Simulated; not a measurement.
Crystal: NbCo2.

```
Nb Co
1.0
     0.00000    3.38700    3.38700
     3.38700    0.00000    3.38700
     3.38700    3.38700    0.00000
Nb Co
2 4
Direct
  0.75000 0.75000 0.75000
  0.50000 0.50000 0.50000
  0.12500 0.62500 0.12500
  0.12500 0.12500 0.62500
  0.62500 0.12500 0.12500
  0.12500 0.12500 0.12500
```

- Program: an electronic-structure code
- Task: single point
- Functional: PBEsol
- Potentials or basis: all-electron LAPW, scalar-relativistic
- Cutoff: 337 eV (chosen from the basis error)
- Basis error allowed: 0.001 eV/atom
- k mesh: 7 × 7 × 7
- Occupations: fermi-dirac, width 0.05 eV
- Spin: collinear spin, ferromagnetic start
- Starting moments: [0.0, 0.0, 2.0, 2.0, 2.0, 2.0] μB

On this cell: pressure -12.9 GPa; largest force zero by symmetry; net moment 0.97 μB per cell; site moments Nb -0.03; Co +0.27 μB; band gap on the k mesh none (metal or under the smearing width).

The same run follows on a disturbed copy (atoms moved at random, drawn with an rms of 0.05 Å):

```xyz
6
Lattice="0.0000 3.3870 3.3870 3.3870 0.0000 3.3870 3.3870 3.3870 0.0000" Properties=species:S:1:pos:R:3 pbc="T T T"
Nb    5.1025    5.1026    5.0925
Nb    3.4136    3.3933    3.3332
Co    2.5250    0.7865    2.5530
Co    2.5404    2.5803    0.8619
Co    0.8593    2.5746    2.5542
Co    0.8518    0.8235    0.8388
```

Task: What does the disturbed cell give?

Result: The energy (extrapolated to zero smearing) moves by +8.8 meV/atom; pressure -12.4 GPa; largest force 0.645 eV/Å; net moment 0.94 μB per cell; site moments Nb -0.02, -0.03; Co +0.25, +0.27, +0.26 μB; band gap on the k mesh none (metal or under the smearing width).

Forces on the atoms (eV/Å):
```
Nb  -0.017 -0.102 -0.243
Nb  -0.090  0.037  0.351
Co  -0.102  0.554 -0.313
Co  -0.066 -0.534  0.249
Co   0.124 -0.437 -0.177
Co   0.151  0.483  0.134
```

Stress tensor (GPa, compression positive):
```
-12.53  -0.50  -0.20
 -0.50 -12.25   0.10
 -0.20   0.10 -12.38
```

Run times: of two timed runs behind this (PBEsol single point; inputs of 6 atoms), the shorter needed 49 s of wall time and the longer 18 min, on 4 threads of Arm Neoverse V1. Launch command: `dft run input.yaml --threads 4 --pin off --max-ram 14336MiB --backend cpu --events-out ev --progress --plain --runs-dir out`. The hosts were shared, and the program was a development build.
